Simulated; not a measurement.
Theory: DFT PBE, scalar-relativistic, plane waves, PAW. All cells share a 420 eV cutoff and Γ-centred k meshes spaced at most about 0.3 Å⁻¹ (about 0.25 or finer for metals, 2π included). No spin polarisation.

Temperature and zero-point effects are left out.

Question: Order these relaxed structures of Ca3GeN by energy, lowest first, with the energy over the lowest of them.
A.

Space group Pm-3m (No. 221). a = 4.817 Å, b = 4.817 Å, c = 4.817 Å, α = 90.00°, β = 90.00°, γ = 90.00°
```csv
atom,site,symmetry,x,y,z
Ca,3c,4/mm.m,0.5000,0.0000,0.5000
Ge,1a,m-3m,0.0000,0.0000,0.0000
N,1b,m-3m,0.5000,0.5000,0.5000
```

B.

Space group P4mm (No. 99). a = 4.472 Å, b = 4.472 Å, c = 7.622 Å, α = 90.00°, β = 90.00°, γ = 90.00°
| atom | site | symmetry | x | y | z |
| --- | --- | --- | --- | --- | --- |
| Ca | 1a | 4mm | 0.0000 | 0.0000 | 0.4304 |
| Ca | 2c | 2mm. | 0.0000 | 0.5000 | 0.0501 |
| Ge | 1a | 4mm | 0.0000 | 0.0000 | 0.7895 |
| N | 1b | 4mm | 0.5000 | 0.5000 | 0.1745 |

Answer: A (0 meV/atom), B (782 meV/atom). Forms: A antiperovskite type, Pm-3m; B P4mm. Counting Ge or N atoms around Ca (for each partner element, those within 1.25 times its shortest distance or 1.15 times the sum of covalent radii, where it is the nearest in units of that sum or under 1.3; a plus sign parts groups by distance over the sum of covalent radii; a slash parts the counts of unlike sites): A has Ca 2+4; B has Ca 1/4. Origin: A, reached from a cell as deposited in COD, among other starts; B, invented. Shaken at random and relaxed again, A came back.

A magnetic state wasn't ruled out in cells without spin, among them Pm-3m, P4mm. Cells without such a test can be saddle points. Some types were kept out of the candidates beforehand, so the set may lack a known form.
